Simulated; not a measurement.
## Electron masses and the choice of a transistor channel

Plane-wave DFT, PBE, scalar-relativistic PAW potentials, cutoff 420 eV, no spin-orbit coupling; no spin polarisation. Relaxed crystals whose conduction band edge is a single valley at Γ; masses by central differences along the Cartesian axes of the standard setting.

| crystal | gap (eV) | gap kind | m_x | m_y | m_z (mₑ) |
| --- | --- | --- | --- | --- | --- |
| AlN (P6_3mc) | 4.03 | direct | 0.296 | 0.296 | 0.282 |
| Ga₂O₃ (C2/m) | 2.01 | indirect | 0.22 | 0.231 | 0.211 |
| InGaO₃ (P6_3/mmc) | 1.34 | indirect | 0.19 | 0.19 | 0.16 |
| ZnSe (F-43m) | 1.15 | direct | 0.0906 | 0.0906 | 0.0906 |
| Ga₂Se₃ (Cc) | 1.04 | direct | 0.16 | 0.162 | 0.124 |
| Si₃N₄ (P6_3/m) | 4.25 | indirect | 1.46 | 1.46 | 0.218 |

Take a film 7 nm thick, normal along z, current along x, at 300 K. Work out the injection velocity, the density-of-states capacitance and the confinement shift.

For a non-degenerate gas v_T = √(2k_BT/πm_x) = 5.38×10⁶ cm/s ÷ √(m_x/mₑ); one valley with both spins has C_Q = e²√(m_x m_y)/πħ² = 66.9 μF/cm² × √(m_x m_y)/mₑ; hard walls lift the first subband by ħ²π²/(2m_z t²) = 376 meV nm² ÷ (t² m_z/mₑ).
| crystal | v_T (10⁷ cm/s) | C_Q (μF/cm²) | shift (meV) |
| --- | --- | --- | --- |
| AlN (P6_3mc) | 0.99 | 19.8 | 27 |
| Ga₂O₃ (C2/m) | 1.15 | 15.1 | 36 |
| InGaO₃ (P6_3/mmc) | 1.23 | 12.7 | 48 |
| ZnSe (F-43m) | 1.79 | 6.1 | 85 |
| Ga₂Se₃ (Cc) | 1.34 | 10.8 | 62 |
| Si₃N₄ (P6_3/m) | 0.45 | 97.7 | 35 |

With a gate oxide of 1 nm equivalent thickness (3.45 μF/cm²), which gives the most current per gate overdrive in the ballistic limit?

The gate capacitance is the series value C_G = 1/(1/C_ox + 1/C_Q), and the current goes as C_G v_T: ZnSe (F-43m) 1.00, Ga₂Se₃ (Cc) 0.89, InGaO₃ (P6_3/mmc) 0.85, Ga₂O₃ (C2/m) 0.82, AlN (P6_3mc) 0.74, Si₃N₄ (P6_3/m) 0.38 (relative). For an isotropic mass C_G v_T peaks where C_Q = C_ox, at about 0.05 mₑ. The lightest mass wins here, since its C_Q of 6.1 μF/cm² costs less than its speed gains. C_Q is the degenerate value and v_T the non-degenerate one; at high drain bias only forward-going states fill, which halves C_Q, while degeneracy raises the velocity, so values within about 10 % of each other aren't ranked. Scattering and the charge centroid are left out, and so are side valleys, which confinement lifts less and can make the lowest. Members with gaps over 3 eV here are hard to dope and contact. Semilocal functionals give gaps too small and so, as a rule, masses too light.

Cost: about 32 core-minutes for the runs cited, on Arm Neoverse V2, Intel Xeon Platinum 8488C (Sapphire Rapids), Arm Neoverse V1 and other processors (shared hosts).